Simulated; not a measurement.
Runs of the program on ThTe. Symmetry: Pm-3m, No. 221, cubic system. Conventional cell: a = 3.838 Å, b = 3.838 Å, c = 3.838 Å, α = 90.00°, β = 90.00°, γ = 90.00°. Around Th (site symmetry m-3m) lie 8 Te at 3.32 Å. Around Te (site symmetry m-3m) lie 8 Th at 3.32 Å.

| level | cutoff (eV) | gap on the mesh (eV) | pressure (GPa) |
| --- | --- | --- | --- |
| PBEsol | 420 | none | -2.5 |
| r2SCAN | 500 | none | 1.9 |
| BLYP | 420 | none | (a) |
| LDA | 420 | none | -4.0 |
| revPBE | 420 | none | (b) |

Alike in all rows: task band structure; potentials or basis built-in PAW; no spin polarisation; cell as given; k mesh 7 × 7 × 7; smearing fermi-dirac 0.05 eV.

**Question.** Fill in the values left out.

**Answer.** (a) 7.1; (b) 2.3.

Caveats: spin-orbit coupling is left out, which moves the levels of the heavy elements; the PAW data sets come from PBE, with cores solved anew for the run's functional, which leaves a small shift of forces and pressure; the magnetic or orbital state may not be the lowest (some runs).

A k mesh can miss the band edges, and the runs leave out spin-orbit coupling on Te, Th.

A gap of «none» marks a metal or a gap under the smearing width.

Runs at the PBE level aren't shown here.

Wall-clock times with 2 atoms in the input: PBEsol band structure, 1.7 s; BLYP band structure, 1.8 s; LDA band structure, 2.2 s; revPBE band structure, 2.4 s; r2SCAN band structure, 3.7 s. They ran on 2 threads of Arm Neoverse V2. This isn't a like-for-like benchmark. The hosts were shared, so the times are rough. The program was a development build.
